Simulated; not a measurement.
## CuF2 under changes of volume

One of the cells (16.882 Å³/atom); the others are scaled copies at fixed shape and fractional positions:

```
Cu F
1.0
     3.74701    0.00000    0.00000
     0.00000    3.74701    0.00000
     0.00000    0.00000    3.60731
Cu F
1 2
Cartesian
  0.0000 0.0000 0.0000
  0.0000 1.8735 0.0000
  1.8735 0.0000 0.0000
```

The cell comes from a database or a generator and needn't be the stable form of this composition.

| Item | Value |
| --- | --- |
| Program | unnamed code |
| Functional | LDA |
| Potentials or basis | built-in PAW |
| Cutoff | 420 eV (not typed: the program's choice for these potentials) |
| k mesh | 7 × 7 × 7 |
| Occupations | fermi-dirac, width 0.05 eV |
| Spin | no spin polarisation |

```tsv
volume (Å³/atom)	energy over the lowest point (meV/atom)	pressure (GPa)
15.869	0.00	-2.7
16.207	7.54	-4.3
16.545	18.06	-5.7
16.882	31.32	-6.9
17.220	46.95	-7.9
17.558	64.71	-8.8
17.895	?	?
```

**Question.** What does the run at 17.895 Å³/atom give?

**Answer.** Energy over the lowest point 84.31 meV/atom; pressure -9.7 GPa.

Worked out: A Birch-Murnaghan fit of order 3 (a polynomial in V^(-2/3)) to the other rows has no minimum within the range. It gives 84.28 meV/atom at 17.895 Å³/atom, against the run's 84.31, and -dE/dV = -9.7 GPa, against -9.7.

Energies are extrapolated to zero smearing.

Caveats: an odd number of electrons without spin polarisation forces a metal; a magnetic or distorted state may lie lower; the run has no spin polarisation; the PAW data sets come from PBE, with cores solved anew for the run's functional, which leaves a small shift of forces and pressure.

Time and hardware: 7 timed runs behind this (LDA single point; inputs of 3 atoms) needed 1.3 to 1.9 s of wall time each (median 1.4 s), on 2 threads of AMD EPYC 7R43 (Zen 3). Launch command: `dft run input.yaml --threads 2 --pin off --max-ram 5632MiB --backend cpu --events-out ev --progress --plain --runs-dir out`. The hosts were shared, and the program was a development build.
